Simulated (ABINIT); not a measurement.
The system is InP.

```
CELL_PARAMETERS angstrom
4.16811 0.00000 0.00000
-2.08406 3.60969 0.00000
0.00000 0.00000 6.83999
ATOMIC_POSITIONS crystal
In 0.33333 0.66667 0.00020
In 0.66667 0.33333 0.50020
P 0.33333 0.66667 0.37480
P 0.66667 0.33333 0.87480
```

Measurements of this composition are mostly on another form, of space group No. 216.

Base run:

```yaml
Program: ABINIT 10.8.3 (patched build)
Functional: PBE
Potentials_or_basis: JTH PAW PBE v2.0
Cutoff: 599 eV
k_mesh: 7 × 7 × 4
Occupations: fermi-dirac, width 0.05 eV
Spin: no spin polarisation
```

Its results: band gap on the k mesh 0.64 eV, direct; pressure 1.7 GPa.

Task: The run is repeated on the same cell with these changes: functional from PBE to AM05. What comes out?

Result: Band gap on the k mesh 0.63 eV, direct; pressure -0.6 GPa.

AM05 binds more tightly than PBE, so the same cell stands under less pressure.

Caveats: spin-orbit coupling is left out, which moves the levels of the heavy elements; the PAW data sets were made with another functional, which shifts forces and pressure a little (some runs).

Wall times with 4 atoms in the input: PBE band structure, 2.9 min; AM05 band structure, 2.9 min. They ran on one thread of Arm Neoverse V1. Launch command: `abinit run.abi > log 2>&1`. This isn't a like-for-like benchmark. The hosts were shared with other jobs, which can slow a run.
